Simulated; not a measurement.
Energy landscape near a Ti3Hg structure

The calculation used DFT PBEsol, scalar-relativistic, plane waves, PAW.

Plane waves to 420 eV, a k mesh through Γ of 10×10×10 on the computed 4-atom cell and Gaussian smearing (0.10 eV); no spin polarisation.

Reference cell:

```
Ti Hg
1.0
     4.16540    0.00000    0.00000
     0.00000    4.16540    0.00000
     0.00000    0.00000    4.16540
Ti Hg
3 1
Cartesian
  0.0000 2.0827 2.0827
  2.0827 0.0000 2.0827
  2.0827 2.0827 0.0000
  0.0000 0.0000 0.0000
```

Each variant moves atoms of this cell by the vectors given, if any (Å), and then applies a symmetric strain (tensor components, Cartesian axes). The reference cell isn't relaxed at this level. Energies are per atom at zero smearing, counted from the lowest variant. Pressure is positive in compression.

1. strain (xx yy zz yz xz xy, %) 3.69 3.69 3.69 0.00 0.00 0.00
2. strain (xx yy zz yz xz xy, %) 2.95 1.63 1.26 0.01 -0.69 0.70; moves: Ti1 (-0.058, 0.048, 0.107); Ti2 (0.053, -0.060, -0.031); Ti3 (-0.107, -0.131, -0.015); Hg4 (0.112, 0.143, -0.061)
3. strain (xx yy zz yz xz xy, %) -0.42 1.41 0.76 -0.04 -0.03 -0.25; moves: Ti1 (-0.039, 0.078, 0.035); Ti2 (0.014, -0.086, 0.001); Ti3 (-0.084, 0.014, 0.024); Hg4 (0.109, -0.007, -0.061)
4. strain (xx yy zz yz xz xy, %) -3.16 -3.16 -3.16 0.00 0.00 0.00
5. strain (xx yy zz yz xz xy, %) 0.41 0.41 0.41 0.00 0.00 0.00
6. strain (xx yy zz yz xz xy, %) 0.98 0.98 0.98 0.00 0.00 0.00

```tsv
variant	ΔE (meV/atom)	P (GPa)	largest force (eV/Å)	space group
1	170.7	-15.19	0.00	Pm-3m
2	162.4	-9.98	1.54	P1
3	72.5	-7.58	1.06	P1
4	0.0	4.43	0.00	Pm-3m
5	30.5	-8.29	0.00	Pm-3m
6	48.4	-9.77	0.00	Pm-3m
```

Spin–orbit coupling is left out, which can shift energies with elements as heavy as these.

Run times: 6 timed runs behind this (PBEsol single point; inputs of 4 atoms) took 3.5 to 61 s of wall time each (median 4.1 s), on one thread (processor not recorded). Launch command: `dft run input.yaml --threads 1 --pin off --max-ram 1331MiB --backend cpu --events-out ev --progress --plain --runs-dir out`. The program was a development build.
